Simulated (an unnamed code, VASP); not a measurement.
# Cross-check of Sn16Te5Se11 (SnSe0.7Te0.3, orthorhombic SnSe-type solid solution) between VASP and the unnamed code, part 2 of 2

One calculation is typed for both programs; each brings its own data sets. How far apart do they land? The cell is invented: As first built, before any earlier steps moved the atoms or strained the cell (in the runner's words): 1x2x2 conventional cells of the SnSe type (32 atoms: 11 Se, 16 Sn, 5 Te); Se/Te share their sites, the best of 600 random draws by like-pair counts in two shells; start lattice of SnSe; atoms moved at random by 0.02 A. It may not be a known or stable phase. The cell is taken from a series of runs on this material, whose earlier steps may have relaxed, scaled, displaced or heated it; both programs get it as it stands.

VASP 6.6.1 and the unnamed code.

So far. Step 2 (VASP: single point, HSE06): The k-mesh is coarse for exact exchange; levels may shift by about 0.1 eV on a finer one.

In doubt: a hybrid run on one k-point, which bears on gaps, levels and energies.

**3. The unnamed code: single point, HSE06**

Level of this step: the unnamed code beside VASP: Kohn-Sham DFT, plane waves, HSE06 (unnamed code).

The unnamed code runs on its default PAW (the set named soft_2) files.

The same cell, functional, mesh and smearing now go to the unnamed code, which takes its cutoff from its data sets.

Contents of input.yaml:

```yaml
crystal:
  lattice:
    - [11.61758, -0.00015, -0.00163]
    - [-0.00011, 8.46021, 0.00038]
    - [-0.00127, 0.00041, 8.98119]
  atoms:
    - { symbol: Se, position: [0.85351, 0.12332, 0.23868] }
    - { symbol: Se, position: [0.35853, 0.1267, 0.01106] }
    - { symbol: Se, position: [0.14417, 0.37479, 0.25827] }
    - { symbol: Se, position: [0.64207, 0.37498, 0.99404] }
    - { symbol: Se, position: [0.35889, 0.12762, 0.51002] }
    - { symbol: Se, position: [0.14904, 0.37474, 0.7583] }
    - { symbol: Se, position: [0.85337, 0.62654, 0.23877] }
    - { symbol: Se, position: [0.6375, 0.87494, 0.49059] }
    - { symbol: Se, position: [0.35844, 0.62286, 0.01094] }
    - { symbol: Se, position: [0.64476, 0.87497, 0.99035] }
    - { symbol: Se, position: [0.35888, 0.62207, 0.51009] }
    - { symbol: Sn, position: [0.12104, 0.13813, 0.03815] }
    - { symbol: Sn, position: [0.38268, 0.37506, 0.29974] }
    - { symbol: Sn, position: [0.61604, 0.12428, 0.19802] }
    - { symbol: Sn, position: [0.8897, 0.37476, 0.44355] }
    - { symbol: Sn, position: [0.12224, 0.138, 0.53831] }
    - { symbol: Sn, position: [0.38565, 0.37493, 0.80103] }
    - { symbol: Sn, position: [0.60804, 0.11355, 0.70568] }
    - { symbol: Sn, position: [0.87974, 0.37474, 0.97341] }
    - { symbol: Sn, position: [0.12089, 0.61177, 0.03844] }
    - { symbol: Sn, position: [0.39182, 0.87501, 0.30831] }
    - { symbol: Sn, position: [0.61586, 0.62584, 0.19781] }
    - { symbol: Sn, position: [0.87747, 0.87467, 0.44862] }
    - { symbol: Sn, position: [0.12223, 0.61189, 0.53823] }
    - { symbol: Sn, position: [0.38776, 0.8749, 0.80873] }
    - { symbol: Sn, position: [0.60822, 0.63657, 0.70588] }
    - { symbol: Sn, position: [0.88351, 0.87479, 0.9727] }
    - { symbol: Te, position: [0.63704, 0.37492, 0.48445] }
    - { symbol: Te, position: [0.86027, 0.12641, 0.73877] }
    - { symbol: Te, position: [0.13808, 0.87482, 0.2612] }
    - { symbol: Te, position: [0.86033, 0.62344, 0.73873] }
    - { symbol: Te, position: [0.13872, 0.8748, 0.76145] }
kpoints:
  mp_grid: { grid: [1, 1, 1] }
hamiltonian:
  xc: hse06
scf:
  occupations: { method: fermi_dirac, width: 0.01 }
output:
  forces: true
  eigenvalues: true
  populations: true
  dos:
    method: { smearing: { sigma: 0.1 } }
    de: 0.1
    projected: { site_lists: { Se: [Se], Sn: [Sn], Te: [Te] } }
```

Run with:

```sh
$ dft run input.yaml --threads 8 --pin off --max-ram 15360MiB --backend cpu --events-out ev --progress --plain --runs-dir out
```

Numbers of over 12 decimals in the logs are rounded to 6 here.

Log:

```text
exact exchange: scf.exx.singularity resolves to wigner_seitz, which cuts the screened interaction at the faces of the exchange supercell's Wigner-Seitz cell, so that each pair interacts once, at the shortest of its separations (the periodic images that this leaves out come, for a point-like exchange hole, to about 0.018 eV on a filled level). The cut falls within the interaction's reach, and what an exchange supercel [...]
Engine: dft, aarch64-unknown-linux-gnu
Pseudopotentials: kind: paw
Pseudopotential: Se, paw, valence charge 16, recommended cutoff 420 eV (normal), Se.paw
Pseudopotential: Sn, paw, valence charge 14, recommended cutoff 420 eV (normal), Sn.paw
Pseudopotential: Te, paw, valence charge 16, recommended cutoff 420 eV (normal), Te.paw
Functional definition: HSE06
  parameter a = 0.25
  parameter omega = 0.11/bohr
  exchange = pbe_x - a*pbe_x_sr(omega) + a*exact_x_sr(omega)
  correlation = pbe_c
Crystal: 32 atoms, lattice volume = 882.736 Å³
Basis set: ecut = 420 eV, 17213 PW (Γ), exchange–correlation on 160×120×128 points (8 copies of the dense FFT grid, shifted against one another)
Bands: 288, of which v1, the nominal top of the filled ones, is band 240 counted from 1 (239 counted from 0)
Symmetry: 1 space group operations
Space group: P1 (ITA 1), of the structure as read, at distance tolerance 9.6e-5 Å
k-points: 1
Non-local potential: Se, projectors of the file, l = 0: 2, l = 1: 2, l = 2: 3, l = 3: 1
Non-local potential: Sn, projectors of the file, l = 0: 2, l = 1: 2, l = 2: 2, l = 3: 2
Non-local potential: Te, projectors of the file, l = 0: 2, l = 1: 2, l = 2: 2, l = 3: 2
PAW form: soft (Blöchl's): semilocal exchange-correlation on the pseudo side does not see the compensation charge
PAW frozen core: Se, regenerated for the run's functional, and the local potential with it (the file was generated under x = pbe(κ = 0.804, μ = 0.219515), c = pbe(β = 0.066725))
PAW frozen core: Sn, regenerated for the run's functional, and the local potential with it (the file was generated under x = pbe(κ = 0.804, μ = 0.219515), c = pbe(β = 0.066725))
PAW frozen core: Te, regenerated for the run's functional, and the local potential with it (the file was generated under x = pbe(κ = 0.804, μ = 0.219515), c = pbe(β = 0.066725))
PAW one-centre angular grid: Se, 590 points (default); XC on 64 Gauss nodes
PAW one-centre angular grid: Sn, 590 points (default); XC on 64 Gauss nodes
PAW one-centre angular grid: Te, 590 points (default); XC on 64 Gauss nodes
Initial density: superposition of atomic densities (neutral atoms: chi_scale 0, normalization atom), corrected by the library's trained network
Initial wavefunctions: pseudopotential atomic-orbital guess
Functional: x = pbe(κ = 0.804, μ = 0.219515), c = pbe(β = 0.066725), warm-up for x = pbe(κ = 0.804, μ = 0.219515) + 0.25 (exact − pbe) at short range (hse, ω = 0.207870 Å⁻¹), c = pbe(β = 0.066725); HSE06 as pw.x's `hse` composes it (authors' and Libxc's form: `xc: wpbeh`)
SCF iter   1: F=—  HF=-191451.901839 eV  |F-HF|=—  |Δ(HF+E_count)|=         —  Δρ=5.40e-3  dr2=6.05e-1  ethr=1.77e-3  ⟨swp⟩=15.0  Hψ=1224  notcnv=0
preconditioner: auto → none  [insulator: Δε(μ)=0.630 eV  Ē_g=16.479 eV  σ=0.010 eV  W_gap=1.00  n_scr=224 (ndim 8)  ℏωp=22.4 eV  f_vac=0.001  D(μ)=0.00/eV (n_scr^D=0)]
SCF iter   2: F=—  HF=-191451.766947 eV  |F-HF|=—  |Δ(HF+E_count)|=   1.35e-1  Δρ=2.48e-3  dr2=9.48e-2  ethr=1.26e-4  ⟨swp⟩=15.0  Hψ=759  notcnv=0  defer=1
SCF iter   3: F=—  HF=-191451.764409 eV  |F-HF|=—  |Δ(HF+E_count)|=   2.54e-3  Δρ=8.94e-4  dr2=5.14e-2  ethr=1.98e-5  ⟨swp⟩=6.0  Hψ=828  notcnv=0
SCF iter   4: F=—  HF=-191451.759512 eV  |F-HF|=—  |Δ(HF+E_count)|=   4.90e-3  Δρ=4.06e-4  dr2=7.05e-3  ethr=1.07e-5  ⟨swp⟩=6.0  Hψ=699  notcnv=0
iter 5 solved again at ethr=8.58e-8 eV; its pass at ethr=1.47e-6 eV (dr2=4.12e-4 eV) is discarded
[...]
SCF iter   9: F=-191555.701020 eV  HF=-191555.701020 eV  |F-HF|=1.05e-8  |Δ(HF+E_count)|=   2.93e-8  Δρ=6.66e-7  dr2=1.28e-8  ethr=2.76e-12 (applied; sched 1.00e-12)  ⟨swp⟩=11.0  Hψ=626  notcnv=0
SCF 3 converged in 9 iterations: F = -191555.701020 eV  dr2 = 1.28e-8
  Residual-converged pass: ⟨swp⟩=3.0  Hψ=679  notcnv=0  max |occ|·‖R‖ = 1.5e-6 eV (tolerance 1.8e-6 eV)  dr2=1.32e-8  dr2_onsite=3.68e-10  max |Δocc| = 0.0e0
hybrid outer 2: dexx = +1.710e-5 eV, tail = 3.93e-7 eV, Δε = 4.15e-3 eV (about 1.36e-4 eV left of the loop's levels), ΔF = 8.59e-3 eV/Å (tail 1.25e-3)
Exchange kernel: α = 0.2500, screened, ω = 0.2079 Å⁻¹, Wigner–Seitz truncation, v(0) = 872.6807 eV·Å³, q-mesh 1×1×1, nearest image of the exchange supercell L = 8.46 Å, pair-density grid 50×36×40, without the augmentation charges, whose exchange is taken in its separable form (sized by the pseudopotential files, 80×60×64 at the most), smooth part of the exchange summed in real space on grids 56×36×40 (short range) and 48×36×44 (long range)
Frozen-core exchange: fock
SCF iter   1: F=—  HF=-191555.701018 eV  |F-HF|=—  |Δ(HF+E_count)|=         —  Δρ=1.43e-6  dr2=3.00e-8  ethr=4.09e-10  ⟨swp⟩=20.0  Hψ=816  notcnv=3
SCF iter   2: F=—  HF=-191555.701018 eV  |F-HF|=—  |Δ(HF+E_count)|=   4.71e-9  Δρ=5.87e-7  dr2=2.25e-8  ethr=8.08e-12 (applied; sched 5.66e-12)  ⟨swp⟩=4.0  Hψ=862  notcnv=0
SCF iter   3: F=—  HF=-191555.701018 eV  |F-HF|=—  |Δ(HF+E_count)|=  7.57e-10  Δρ=5.02e-7  dr2=3.04e-8  ethr=4.11e-12  ⟨swp⟩=3.0  Hψ=558  notcnv=0
SCF iter   4: F=-191555.701018 eV  HF=-191555.701018 eV  |F-HF|=1.78e-9  |Δ(HF+E_count)|=   3.03e-9  Δρ=2.34e-7  dr2=4.84e-9  ethr=4.95e-12 (applied; sched 4.11e-12)  ⟨swp⟩=2.0  Hψ=528  notcnv=0
SCF 4 converged in 4 iterations: F = -191555.701018 eV  dr2 = 4.84e-9
  Residual-converged pass: ⟨swp⟩=3.0  Hψ=544  notcnv=0  max |occ|·‖R‖ = 2.5e-6 eV (tolerance 2.7e-6 eV)  dr2=4.71e-9  dr2_onsite=4.65e-11  max |Δocc| = 0.0e0
hybrid outer 3: dexx = +8.647e-9 eV, tail = 9.97e-9 eV, Δε = 8.68e-5 eV (about 1.98e-5 eV left of the loop's levels), ΔF = 3.05e-4 eV/Å (tail 3.19e-4)
WARN: the filled states extend beyond the cell (their overlap across the Brillouin zone is 0.244, against 0 in a metal and nearly 1 for localised states). With one k-point a hybrid's gap, moments and forces can then be wrong. Use a denser k-mesh, or a larger cell for a defect
hybrid SCF converged: 3 outer / 22 inner (+7 warm-up), last move |dexx| = 8.65e-9 eV, tail = 9.97e-9 eV
Stability not checked: this state was not tested for a lower state beside it, because the functional holds exact exchange (a hybrid, or Hartree-Fock), whose exchange loop this test does not read (fock_operator; see scf.lower_state_search)
Free energy (F): -191555.701018 eV
Frozen-core exchange: fock
Harris-Foulkes:  -191555.701018 eV  (|F-HF|=1.78e-9)
Internal energy: -191555.701018 eV  (E = F + TS)
E sigma→0 (E₀):  -191555.701018 eV
Fermi energy:    9.395173 eV
--- Per-component energies (eV) ---
  E_band       = -7920.730375
  E_kinetic    = 5165.621093
  E_local      = -46706.573970  (includes V_loc(G=0)·N_el)
  E_nonlocal   = -8655.957313
  E_hartree    = 25841.092639
  E_xc         = -6238.647356
  E_vxc        = -2522.404389  (∫ρ·V_xc dr)
  E_exx        = -1555.809242  (= α·E_x^exact, valence–valence)
  E_paw        = -110679.490289  (= ΣΔE_a)
  E_vpaw       = -3771.974779  (= ΣTr[D̂ρ^β])
  E_aug_tail   = -0.007461  (compensation charges beyond the density's cutoff)
  E_ewald      = -48717.386762
  E_core_change = -8.542357  (= ΣΔE_core)
  E_smearing   = -0.000000  (= −TS)
  E_closure    = -0.000000  (closes the sum)
  Σ components = -191555.701018   (vs F -191555.701018, Δ=-2.91e-11)
--- Forces (eV/Å), atoms counted from 1 ---
  atom   1  Se    -0.79359704    -0.01552022     0.78423980
  atom   2  Se    -0.64358602    -0.05267767    -0.70566629
  atom   3  Se     0.71940631    -0.00077832    -0.89993071
  atom   4  Se     0.66362463     0.00049478     0.80374783
  atom   5  Se    -0.70911936    -0.06982223    -0.78153964
  atom   6  Se     0.85849579    -0.00161375    -0.73940734
  atom   7  Se    -0.79032741     0.01626614     0.78593105
  atom   8  Se     0.57828535     0.00169605     0.76726667
  atom   9  Se    -0.64129389     0.05203379    -0.70489331
  atom  10  Se     0.88260892    -0.00137448     0.85136919
  atom  11  Se    -0.71311595     0.06890221    -0.78059114
  atom  12  Sn     0.40439733    -0.01507201     0.68999557
  atom  13  Sn    -0.34330194    -0.00107972     0.43259885
  atom  14  Sn     0.37063563     0.05078591    -0.63079022
  atom  15  Sn    -0.47046693     0.00071382    -0.58080878
  atom  16  Sn     0.45367092    -0.06797664     0.70290836
  atom  17  Sn    -0.41773692     0.00077445     0.52635706
  atom  18  Sn     0.47923517    -0.02812298    -0.61803818
  atom  19  Sn    -0.40650948    -0.00103361    -0.74305768
  atom  20  Sn     0.40315611     0.01689896     0.68827366
  atom  21  Sn    -0.47108563     0.00085452     0.61369335
  atom  22  Sn     0.37049800    -0.05096542    -0.62907798
  atom  23  Sn    -0.39108201    -0.00071429    -0.66860397
  atom  24  Sn     0.45515992     0.06923901     0.70115737
  atom  25  Sn    -0.57435582     0.00072798     0.67626083
  atom  26  Sn     0.47844877     0.02548895    -0.61961989
  atom  27  Sn    -0.32487907     0.00139039    -0.55382143
  atom  28  Te     0.69863459     0.00284717     0.79899412
  atom  29  Te    -0.64045941     0.13031445     0.73408903
  atom  30  Te     0.54230244    -0.00160892    -0.75215722
  atom  31  Te    -0.64202838    -0.13180266     0.73147620
  atom  32  Te     0.61436720     0.00071932    -0.88034732
  max |Σ_I F_I| component: 1.82e-5 eV/Å
--- Band table (eV) ---
  k-point 0: bands = [... 236 lower, 8.4411, 8.6198, 8.7836, 8.9090, 9.8813, 10.2579, 10.3213, 10.5918, ... 44 higher]
--- Löwdin populations: 32 sites ---
  site symbol       q [e]
     0     Se     16.4094
     1     Se     16.3930
     2     Se     16.4131
     3     Se     16.3951
     4     Se     16.4035
     5     Se     16.4097
     6     Se     16.4093
     7     Se     16.4033
     8     Se     16.3930
     9     Se     16.4088
    10     Se     16.4035
    11     Sn     13.5744
    12     Sn     13.5614
    13     Sn     13.5595
    14     Sn     13.5888
    15     Sn     13.5863
    16     Sn     13.5581
    17     Sn     13.6138
    18     Sn     13.6072
    19     Sn     13.5750
    20     Sn     13.5655
    21     Sn     13.5597
    22     Sn     13.5516
    23     Sn     13.5863
    24     Sn     13.5910
    25     Sn     13.6134
    26     Sn     13.6362
    27     Te     16.1670
    28     Te     16.1955
    29     Te     16.1953
    30     Te     16.1954
    31     Te     16.1868
  spilling = 0.002688 (of n_electrons = 480.000000)
```

The job ended after 2.1 min (8 threads of Arm Neoverse N1, shared host; peak memory 2.2 GiB).

**4. Side by side**

Known differences besides the potentials themselves: exact exchange at q = 0 is treated differently, which shows on coarse meshes; VASP keeps PBE cores, the unnamed code makes them for the functional; the data sets hold 480 valence electrons in the unnamed code (on its default PAW (the set named soft_2) files) and 320 in VASP; the cutoff is 420 eV in the unnamed code and 400 eV in VASP (PREC = Accurate, projectors in real space); VASP takes a coarser grid for exact exchange (PRECFOCK = Fast). Total energies have different zeros and are not compared.

Compared:

```
              quantity  unnamed  VASP  difference
gap on the k mesh (eV)   0.972  0.991      -0.019
```

Forces on 10 of the 32 atoms, those with the largest forces and the largest differences (eV/Å; atoms numbered as in POSCAR):

```
atom         unnamed x, y, z            VASP x, y, z
 Se1   -0.794, -0.015, 0.784   -0.792, -0.013, 0.783
 Se3   0.719, -0.001, -0.900    0.724, 0.002, -0.895
 Se6   0.859, -0.002, -0.739    0.857, 0.000, -0.742
 Se7    -0.790, 0.016, 0.786    -0.786, 0.014, 0.784
Se10    0.883, -0.001, 0.851    0.882, -0.003, 0.854
Sn16    0.454, -0.068, 0.703    0.447, -0.078, 0.708
Sn19  -0.406, -0.001, -0.743  -0.403, -0.001, -0.759
Sn27   -0.325, 0.001, -0.554   -0.325, 0.001, -0.567
Te28     0.699, 0.003, 0.799     0.698, 0.002, 0.800
Te32    0.614, 0.001, -0.880    0.606, 0.001, -0.884
```

The forces differ by 4.8 meV/Å r.m.s., which is 0.9 % of the r.m.s. force of 0.531 eV/Å (both taken over all components). A gap on the mesh is an upper bound, since the band edges may lie between its points.

**5. What came out**

```yaml
r_m_s_force_difference_single_point_hse06: 0.90 % of the r.m.s. force
```

What this shows: The r.m.s. force difference is 0.90 % of the r.m.s. force (single point, HSE06), within the 3 % picked in this series as the mark of a large difference. The data sets hold unlike numbers of valence electrons (480 in the unnamed code and 320 in VASP), so part of the differences may come from the potentials. Such differences can come from data sets, numerical settings and the points named under the comparisons, not from the functional's error against experiment.

[Lines on the potential files, build, host, timing and source positions are cut from VASP's logs without a mark.]

[Logs are printed without paths, hosts, clocks, repeated set-up lines and the standing remarks that a program may print on its own settings, such as how far it seeks lower states.]

[Hosts, paths, dates, database ids (printed as entryN), source tags and the programs' standing remarks are cut or masked in the printed files.]

[VASP runs that did not converge can be left out without a line of their own.]
